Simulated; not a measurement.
CdTe: energy above lowest point as volume scale varies

All results are calculated. Free energy against uniform scaling of the volume at fixed shape and fractions; periodic cell, basis, potentials, k mesh and filling as listed.

The cell before it is scaled or strained (space group Cmc2_1, No. 36):
```
cell vectors (Å)
   2.3605    -4.0362     0.0000
   2.3605     4.0362     0.0000
   0.0000     0.0000     7.6369
atoms (fractions of the cell vectors)
Cd  0.84847  0.15153  0.99983
Cd  0.15153  0.84847  0.49983
Te  0.18219  0.81781  0.87517
Te  0.81781  0.18219  0.37517
```

Settings of every row: functional PBEsol; dispersion none; potentials PAW; wave cutoff 500 eV; density cutoff 2000 eV; k mesh 6x6x4; k shift 0x0x0; occupations fixed; smearing width 0 eV; spin none.

Limits: coarse k mesh, up to 40 meV an atom off; no spin-orbit coupling, which can matter with elements this heavy; the cell comes from a prototype or a list of computed structures and needn't be the stable phase.

```csv
row,volume scale,V (Å³/atom),energy above lowest point (meV/atom)
1,0.9,32.742,?
2,0.925,33.652,0.1
3,0.95,34.561,0
4,0.975,35.471,5.7
5,1,36.38,16.4
6,1.025,37.29,31.3
7,1.05,38.199,49.8
8,1.075,39.109,71.5
9,1.1,40.018,95.8
```

Question: what energy above lowest point should row 1 give?

Worked fit of energy above lowest point. Take u = (V_r/V)^(2/3) − 1 with V_r = 36.835 Å³ an atom, which is twice the finite (Eulerian) strain; such expansions in the strain, on which the Birch-Murnaghan equation of state is built, carry the rest volume and the bulk modulus. The shown rows have u = 0.0621, 0.0434, 0.02547, 0.00832, -0.00815, -0.02395, -0.03915, -0.05376. Least squares give energy above lowest point = 23.34 − 907.4 × u + 8374 × u² + 3378 × u³ meV/atom; a parabola predicts inner rows, each left out in turn, worse (root mean square 0.16 against 0.029 meV/atom). All shown rows lie on it to the printed digit. Its lowest point lies at u = 0.0525, or V = 34.11 Å³ an atom, and the curvature there gives the bulk modulus at fixed shape and fractions, B = (4/9)(1 + u)² E″(u)/V = 41.2 GPa. Letting shape and atoms relax would as a rule lower it, by much in layered, chain or molecular crystals. The withheld row has u = 0.08169, so the fit gives 23.34 − 907.4 × (0.08169) + 8374 × (0.08169)² + 3378 × (0.08169)³ = 6.9 meV/atom.

The calculation gave 7 meV/atom. The fit lies 0.1 meV/atom (0.1 % of the column's range) below it, one unit of the last digit. This row lies beyond the range of the fit.

Time and hardware: 9 timed runs behind this (inputs of 4 atoms) needed 13 to 15 s of wall time each (median 14 s), on one thread of Arm Neoverse V2. The hosts were shared, and the program was a development build.
